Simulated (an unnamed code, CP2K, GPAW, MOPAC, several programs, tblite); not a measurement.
# K₂S₃ (Cmc2_1) from semi-empirical methods to plane-wave DFT

A 10-atom cell of K₂S₃ started from a crystallographic database, relaxed with r2SCAN in the unnamed code, was computed with several methods. Space group Cmc2_1 (No. 36), orthorhombic; a = 7.310 Å, b = 10.032 Å, c = 7.440 Å in the conventional setting, 27.28 Å³ an atom. K has 7 S at 3.21–3.33 Å; K has 8 S at 3.10–3.53 Å; S has 1 S at 2.09 Å and 6 K at 3.20–3.36 Å; S has 2 S at 2.09 Å and 3 K at 3.10–3.53 Å. The values are computed, spin-unpolarised, and not measurements.

```cif
data_structure
_symmetry_space_group_name_H-M 'P 1'
_symmetry_Int_Tables_number 1
_cell_length_a 6.2064
_cell_length_b 6.2064
_cell_length_c 7.4403
_cell_angle_alpha 90.000
_cell_angle_beta 90.000
_cell_angle_gamma 107.843
_cell_volume 272.81
loop_
_atom_site_label
_atom_site_type_symbol
_atom_site_fract_x
_atom_site_fract_y
_atom_site_fract_z
_atom_site_occupancy
K1 K 0.42042 0.57958 0.84213 1
K2 K 0.57958 0.42042 0.34213 1
K3 K 0.89417 0.10583 0.11289 1
K4 K 0.10583 0.89417 0.61289 1
S1 S 0.38687 0.07133 0.99879 1
S2 S 0.61313 0.92867 0.49879 1
S3 S 0.92867 0.61313 0.99879 1
S4 S 0.07133 0.38687 0.49879 1
S5 S 0.20192 0.79808 0.15671 1
S6 S 0.79808 0.20192 0.65671 1
```

Gaps and times are for a single point on this cell; volume and bulk modulus come from each method's own relaxation or energy curve at fixed shape, which is too stiff where a cell has free coordinates or axes. Times are rough, from shared hosts (AMD EPYC 7R43 64-Core Processor), and each method has its own mesh and cell size. A double dagger marks a value from a curve with shape and coordinates held. GFN1-xTB (tblite): levels, charges or heat of formation failed a check of plausibility, so no values are given. PM6 (MOPAC), PM7 (MOPAC), GFN1-xTB (tblite), GFN2-xTB (tblite) treat a cluster of cells at its zone centre, which samples few k points: where these miss a band edge, the gap comes out too large for that reason alone. Gaps from k meshes are read at a limited set of points (mesh, symmetry points, PBE's band edges), so each method's own least gap may be somewhat smaller. xTB and the PM methods were fitted mostly to molecules, and can miss a solid's gap by electronvolts. Minimal bases can be far off for gaps. GLLB-SC's gap includes the derivative discontinuity. d marks a direct gap, i an indirect one (no mark: not told apart), a dash a value that wasn't computed or didn't pass its checks.

```
                              method              kind  gap (eV)  own volume (Å³/atom)  bulk modulus (GPa)  atoms computed  processor time
light PBE (260 eV and a coarse mesh)  light plane-wave    1.30 i                     –                   –              10           6.2 s
                   GFN1-xTB (tblite)     tight binding         –                     –                   –              80
                         PM7 (MOPAC)    semi-empirical      6.36                27.04‡                 70‡              80
                         PM6 (MOPAC)    semi-empirical      6.02                     –                   –              80
                                 PBE         semilocal    1.29 i                 28.49                 30‡              10            28 s
                   GFN2-xTB (tblite)     tight binding      0.84                26.89‡                 21‡              80
                      PBE/SZV (CP2K)       small basis    1.05 i                     –                   –              10
                              r2SCAN         semilocal    1.59 i                 27.28                 34‡              10            62 s
                     PBE/DZVP (CP2K)       small basis    1.22 i                28.12‡                 31‡              10
                      GLLB-SC (GPAW)   model potential      2.77                     –                   –              10
```

Against r2SCAN (1.59 eV) and with closed or daggered gaps left aside, the nearest gap at the points sampled is that of light PBE (260 eV and a coarse mesh) (-0.29 eV) and the farthest that of PM7 (MOPAC) (+4.77 eV). r2SCAN is only a yardstick of convenience: semilocal gaps usually lie below measured ones, which GLLB-SC and hybrids aim to mend.

Volumes against r2SCAN's: PBE +4.4 %.
